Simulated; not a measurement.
# Two states of EuGa

```yaml
crystal:
  lattice:
    - [5.87372, 0.00000, 0.00000]
    - [0.60162, 6.25957, 0.00000]
    - [1.25261, 2.34129, 5.97805]
  atoms:
    - { symbol: Eu, position: [0.23600, 0.14840, 0.07720] }
    - { symbol: Eu, position: [0.76400, 0.85160, 0.92280] }
    - { symbol: Eu, position: [0.67380, 0.30140, 0.34940] }
    - { symbol: Eu, position: [0.32620, 0.69860, 0.65060] }
    - { symbol: Ga, position: [0.13540, 0.24400, 0.56830] }
    - { symbol: Ga, position: [0.86460, 0.75600, 0.43170] }
    - { symbol: Ga, position: [0.20980, 0.60860, 0.19510] }
    - { symbol: Ga, position: [0.79020, 0.39140, 0.80490] }
```

Level: r2SCAN, with U_eff = 2.88 eV on Eu f (atomic projectors); 500 eV; 3×3×3 (shifted by 0, 0.5, 0 steps) mesh; fermi-dirac occupations (width 0.1 eV); the program, fixed geometry.

State A: Eu1 up, Eu2 up, Eu3 up, Eu4 up (collinear spin). State B: Eu1 up, Eu2 down, Eu3 up, Eu4 down (collinear spin).

**Question.** Compare the two self-consistent states.

**Answer.** State A is lower by 2.3 meV an atom at zero smearing. So small a gap isn't resolved on this mesh where a state is a metal.

```
state  free energy (meV/atom)  largest moment in a small sphere (μB)  net moment (μB/cell)  gap on mesh (eV)  pressure (GPa)  largest force (eV/Å)
    A                     0.0                                   6.95                 28.74             metal            -0.5                  0.16
    B                     2.4                                   6.95                  0.00             metal            -0.5                  0.10
```

Origin: a database entry at a rescaled volume. Caveats: the k mesh is coarse if the cell is a metal.

Run times: of two timed runs behind this (inputs of 8 atoms), the shorter took 2.2 min of wall time and the longer 2.3 min, on 2 threads (processor not recorded). The program was a development build.
